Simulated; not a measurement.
# InAg3 (Pm-3m): a series of runs

One crystal, InAg3, is run at these levels: PBEsol; tasks: phonons, elastic constants.

Everything below comes from runs of the program. Logs are shortened: lines on timing, memory, paths and dates and some standing lists are left out, and cuts for length are marked.

### Step 1. The crystal as given

The structure is cubic, space group Pm-3m (No. 221). The conventional cell has a = 4.144 Å, b = 4.144 Å, c = 4.144 Å, α = 90.00°, β = 90.00°, γ = 90.00°. In (site symmetry m-3m) is surrounded by 12 Ag at 2.93 Å. Ag (site symmetry 4/mmm) is surrounded by 4 In at 2.93 Å and 8 Ag at 2.93 Å.

### Step 2. Phonons, PBEsol

File input.yaml:

```yaml
crystal:
  lattice:
    - [4.144, 0.0, 0.0]
    - [0.0, 4.144, 0.0]
    - [0.0, 0.0, 4.144]
  atoms:
    - { symbol: In, position: [0.0, 0.0, 0.0] }
    - { symbol: Ag, position: [0.5, 0.5, 0.0] }
    - { symbol: Ag, position: [0.5, 0.0, 0.5] }
    - { symbol: Ag, position: [0.0, 0.5, 0.5] }
hamiltonian:
  xc: pbesol
  pseudopotentials: { kind: paw }
kpoints:
  mp_grid: { grid: [6, 6, 6] }
scf:
  occupations: { method: fermi_dirac, width: 0.05 }
phonons:
  method: dfpt
```

Potentials or basis: built-in PAW.

On the command line:

```bash
$ dft run input.yaml --threads 2 --pin off --max-ram 5632MiB --backend cpu --events-out ev --progress --plain --runs-dir out
```

The log of the run:

```text
Warning: RAYON_NUM_THREADS=2 ignored (pool sized by the plan → 2); use --threads N
zone centre: on kpoints.mp_grid the ground state, and the responses unless they are solved on pairs of k-points, stand on 64 of the mesh's 216 k-points, reduced under 8 symmetry operations, with k and −k counted as one. Each operation leaves every solved displacement unchanged or reverses it
Engine: dft, aarch64-unknown-linux-gnu
Pseudopotentials: kind: paw
Pseudopotential: In, paw, valence charge 13, recommended cutoff 420 eV (normal), In.paw
Pseudopotential: Ag, paw, valence charge 19, recommended cutoff 420 eV (normal), Ag.paw
Functional definition: PBEsol
  exchange = pbesol_x
  correlation = pbesol_c
Crystal: 4 atoms, lattice volume = 71.164 Å³
Basis set: ecut = 420 eV, 1357 PW (Γ), exchange–correlation on 60×60×60 points (8 copies of the dense FFT grid, shifted against one another)
Bands: 42, of which v1, the nominal top of the filled ones, is band 35 counted from 1 (34 counted from 0)
Symmetry: 48 space group operations
k-points: 64 of 216 (irreducible under 8 space group operations)
Non-local potential: In, projectors of the file, l = 0: 2, l = 1: 2, l = 2: 2, l = 3: 2
Non-local potential: Ag, projectors of the file, l = 0: 3, l = 1: 2, l = 2: 2, l = 3: 1
PAW form: soft (Blöchl's): semilocal exchange-correlation on the pseudo side does not see the compensation charge
PAW frozen core: In, regenerated for the run's functional, and the local potential with it (the file was generated under x = pbe(κ = 0.804, μ = 0.2195149727645171), c = pbe(β = 0.06672455060314922))
PAW frozen core: Ag, regenerated for the run's functional, and the local potential with it (the file was generated under x = pbe(κ = 0.804, μ = 0.2195149727645171), c = pbe(β = 0.06672455060314922))
PAW one-centre angular grid: In, 590 points (default); XC on 64 Gauss nodes
PAW one-centre angular grid: Ag, 590 points (default); XC on 64 Gauss nodes
Initial density: superposition of atomic densities (neutral atoms: chi_scale 0, normalization atom), corrected by the library's trained network
Initial wavefunctions: pseudopotential atomic-orbital guess
Functional: x = pbesol(κ = 0.804, μ = 0.12345679012345678), c = pbesol(β = 0.046)
SCF iter   1: F=—  HF=-28092.412956 eV  |F-HF|=—  |Δ(HF+E_count)|=         —  Δρ=8.22e-3  dr2=4.40e-2  ethr=1.77e-3  ⟨swp⟩=6.3  Hψ=9407  notcnv=0  defer=16
preconditioner: auto → Resta (q_TF=auto, 2.721 Å⁻¹)  ε∞=7.0  [insulator: Δε(μ)=0.226 eV  Ē_g=12.178 eV  σ=0.050 eV  W_gap=0.73  n_scr=26 (ndim 8)  ℏωp=29.9 eV  f_vac=0.000  D(μ)=0.98/eV (n_scr^D=6)  ε∞_Penn≈7.0]
SCF iter   2: F=—  HF=-28092.400397 eV  |F-HF|=—  |Δ(HF+E_count)|=   1.26e-2  Δρ=2.10e-3  dr2=3.67e-3  ethr=6.29e-5  ⟨swp⟩=2.1  Hψ=4627  notcnv=0  defer=108
SCF iter   3: F=—  HF=-28092.399294 eV  |F-HF|=—  |Δ(HF+E_count)|=   1.10e-3  Δρ=9.59e-4  dr2=8.94e-4  ethr=5.24e-6  ⟨swp⟩=2.0  Hψ=3301  notcnv=0  defer=108
SCF iter   4: F=—  HF=-28092.398967 eV  |F-HF|=—  |Δ(HF+E_count)|=   3.27e-4  Δρ=1.65e-4  dr2=4.44e-5  ethr=1.28e-6  ⟨swp⟩=2.0  Hψ=3664  notcnv=0  defer=108
SCF iter   5: F=—  HF=-28092.398974 eV  |F-HF|=—  |Δ(HF+E_count)|=   6.93e-6  Δρ=5.00e-5  dr2=1.42e-6  ethr=6.34e-8  ⟨swp⟩=2.0  Hψ=3886  notcnv=0  defer=108
SCF iter   6: F=—  HF=-28092.398957 eV  |F-HF|=—  |Δ(HF+E_count)|=   1.72e-5  Δρ=9.70e-6  dr2=6.60e-8  ethr=2.02e-9  ⟨swp⟩=2.0  Hψ=3692  notcnv=0  defer=108
SCF iter   7: F=—  HF=-28092.398957 eV  |F-HF|=—  |Δ(HF+E_count)|=   1.25e-8  Δρ=2.20e-6  dr2=3.70e-9  ethr=9.42e-11  ⟨swp⟩=2.0  Hψ=3650  notcnv=0  defer=108
SCF iter   8: F=—  HF=-28092.398957 eV  |F-HF|=—  |Δ(HF+E_count)|=  7.93e-10  Δρ=2.04e-7  dr2=2.27e-11  ethr=5.28e-12  ⟨swp⟩=2.0  Hψ=3962  notcnv=0  defer=108
SCF iter   9: F=-28092.398957 eV  HF=-28092.398957 eV  |F-HF|=7.28e-12  |Δ(HF+E_count)|=    0.00e0  Δρ=2.61e-8  dr2=3.11e-13  ethr=1.00e-12  ⟨swp⟩=9.4  Hψ=12737  notcnv=0
SCF 1 converged in 9 iterations: F = -28092.398957 eV  dr2 = 3.11e-13
DFPT response loops at Γ: preconditioner auto → Kerker (q_TF=auto, 2.721 Å⁻¹) (partly filled bands, converged f_vac=0.000); β = 1.00, the filter's whole step (`scf.mixing.beta` (0.50) is not read by the response loops under this deck's `scf.mixing.preconditioner`; to damp them name `kerker` or `kerker_dos`, under which they read `scf.mixing.beta`, and type it under 1.00, their step now; both keys bind the ground state too); Broyden in place of MSR1
SCF converged after 9 iterations
Free energy (F): -28092.398957 eV
Harris-Foulkes:  -28092.398957 eV  (|F-HF|=7.28e-12)
Internal energy: -28092.390134 eV  (E = F + TS)
E sigma→0 (E₀):  -28092.394545 eV
Entropy (-TS):   -0.008823 eV (-2.206 meV/atom)
Fermi energy:    16.622281 eV
--- Per-component energies (eV) ---
  E_band       = -713.810711
  E_kinetic    = 1825.767107
  E_local      = -7820.694774  (includes V_loc(G=0)·N_el)
  E_nonlocal   = 614.792387
  E_hartree    = 3503.032322
  E_xc         = -765.607933
  E_vxc        = -804.516440  (∫ρ·V_xc dr)
  E_paw        = -15587.031612  (= ΣΔE_a)
  E_vpaw       = -1535.224609  (= ΣTr[D̂ρ^β])
  E_aug_tail   = 0.000945  (compensation charges beyond the density's cutoff)
  E_ewald      = -9863.852695
  E_core_change = 1.204120  (= ΣΔE_core)
  E_smearing   = -0.008823  (= −TS)
  E_closure    = -0.000000  (closes the sum)
  Σ components = -28092.398957   (vs F -28092.398957, Δ=0.00e0)
--- Band table (eV; the first three rows and the last of 64) ---
  k-point 0: bands = ["-75.7190", "-75.7051", "-75.7051", "-39.2640", "-39.2640", "-39.2640", "-39.2320", "-39.2320", "-39.2320", "-39.1304", "-39.1304", "-39.1304", "1.8190", "1.8190", "1.8562", "1.8562", "1.8562", "7.1163", "9.8806", "10.5304", "10.5304", "10.5304", "10.7361", "10.7361", "12.0931", "12.0931", "12.0931", "12.7330", "12.7330", "13.0609", "13.3618", "13.3618", "13.3618", "16.3123", "16.3123", "16.3123", "19.6560", "21.3714", "21.3714", "24.7263", "24.7263", "24.7263"]
  k-point 1: bands = ["-75.7181", "-75.7059", "-75.7051", "-39.2611", "-39.2611", "-39.2599", "-39.2329", "-39.2329", "-39.2322", "-39.1348", "-39.1323", "-39.1323", "1.8257", "1.8401", "1.8581", "1.8613", "1.8613", "7.3804", "10.0196", "10.5636", "10.6086", "10.6086", "10.6788", "10.8716", "11.9708", "11.9708", "12.0423", "12.5911", "12.7255", "12.9483", "13.0307", "13.0307", "13.3621", "14.8664", "16.9687", "16.9687", "20.0679", "21.4488", "22.7881", "24.2050", "24.2050", "24.2127"]
  k-point 2: bands = ["-75.7160", "-75.7080", "-75.7051", "-39.2543", "-39.2543", "-39.2508", "-39.2357", "-39.2357", "-39.2325", "-39.1447", "-39.1365", "-39.1365", "1.8389", "1.8618", "1.8717", "1.8717", "1.8824", "8.1266", "10.2949", "10.4561", "10.6373", "10.8001", "10.8001", "11.2208", "11.7589", "11.7589", "11.9335", "12.2379", "12.4753", "12.4753", "12.5791", "12.7750", "13.0300", "13.3626", "18.4348", "18.4348", "20.0553", "21.7280", "22.4635", "22.4635", "23.1867", "23.4207"]
  k-point 63: bands = ["-75.7097", "-75.7097", "-75.7097", "-39.2785", "-39.2785", "-39.2785", "-39.2286", "-39.1993", "-39.1993", "-39.1993", "-39.1109", "-39.1109", "1.8216", "1.8216", "1.8216", "1.9385", "1.9385", "8.7681", "10.5013", "10.5013", "10.5013", "11.3576", "11.3576", "11.3576", "12.2255", "12.2255", "12.2255", "12.3205", "12.3205", "13.1365", "13.1365", "13.1365", "14.2065", "14.2065", "14.2065", "15.7629", "16.2129", "18.5697", "18.5697", "18.5697", "29.9918", "29.9918"]
--- Phonons (Γ-DFPT): 3 representative perturbations + reference, on 64 of 216 k-points (Σ response iterations 9) ---
  k mesh reduced under 8 symmetry operations, with k and −k counted as one. Each operation leaves every solved displacement unchanged or reverses it
  ASR residual: 8.416e-5 → 0.000e0 eV/Å²; symmetrization residual: 2.312e-5 eV/Å²
  ASR residual per site (eV/Å²): 5.54e-5 8.42e-5 8.42e-5 8.42e-5
  Γ frequencies (cm⁻¹): 0.00 0.00 0.00 98.08 98.08 98.08 100.95 100.95 100.95 158.04 158.04 158.04
  non-analytic LO–TO correction: not included (Born effective charges unavailable; polar crystals: no LO–TO splitting at Γ)
```

Run time: 35 s. Hardware: 2 threads of Arm Neoverse V2, shared host; peak memory 0.85 GiB.

What came out:

| Quantity | Value |
| --- | --- |
| Free energy | -28092.3990 eV |
| Band gap on the k mesh | none (metal or under the smearing width) |
| Highest phonon frequency at Γ | 158 cm⁻¹ |

Phonon frequencies in cm⁻¹ (negative: imaginary):
```csv
q point,frequencies
"(0.000, 0.000, 0.000)",0 0 0 98 98 98 101 101 101 158 158 158
```

Caveat: the PAW data sets come from PBE, with cores solved anew for the run's functional, which leaves a small shift of forces and pressure.

### Step 3. Elastic constants, PBEsol

input.yaml: that of step 2 with these lines changed.

```diff
@@ -17,3 +17,7 @@
   occupations: { method: fermi_dirac, width: 0.05 }
-phonons:
-  method: dfpt
+output:
+  forces: true
+  stress: true
+elastic:
+  mode: clamped_ion
+  stencil: two_point
```

Potentials or basis: built-in PAW.

On the command line:

```bash
$ dft run input.yaml --threads 2 --pin off --max-ram 5632MiB --backend cpu --events-out ev --progress --plain --runs-dir out
```

Wall time 15 s (2 threads of Arm Neoverse V2, shared host); peak memory 0.45 GiB.

The run converged. Its results:

```
Free energy                                 : -28092.3990 eV
Pressure                                    : -0.6 GPa
Band gap on the k mesh                      : none (metal or under the smearing width)
Clamped-ion elastic constants C11, C12, C44 : 120, 97, 52 GPa
Voigt bulk modulus                          : 104 GPa
```

Levels at points of the mesh, in eV from the Fermi level:
```tsv
k point	band 31	band 32	band 33	band 34	band 35	band 36	band 37	band 38	band 39	band 40
(0.00, 0.00, 0.00)	-3.26	-3.26	-3.26	-0.31	-0.31	-0.31	3.03	4.75	4.75	8.10
(0.00, 0.00, -0.50)	-4.32	-4.29	-3.86	-3.26	3.23	3.23	3.37	4.29	4.29	5.66
(0.00, -0.50, -0.50)	-4.34	-4.20	-3.15	-2.59	-1.71	-1.71	5.56	5.56	6.97	6.97
(-0.50, -0.50, -0.50)	-3.49	-3.49	-2.42	-2.42	-2.42	-0.86	-0.41	1.95	1.95	1.95
```

Elastic tensor in Voigt notation (GPa, ions clamped, in the Cartesian axes of the cell as first typed):
```
120  97  97   0   0   0
 97 120  97   0   0   0
 97  97 120   0   0   0
  0   0   0  52   0   0
  0   0   0   0  52   0
  0   0   0   0   0  52
```

Caveat: elastic constants of metals need much finer meshes, so these are rough; the PAW data sets come from PBE, with cores solved anew for the run's functional, which leaves a small shift of forces and pressure.
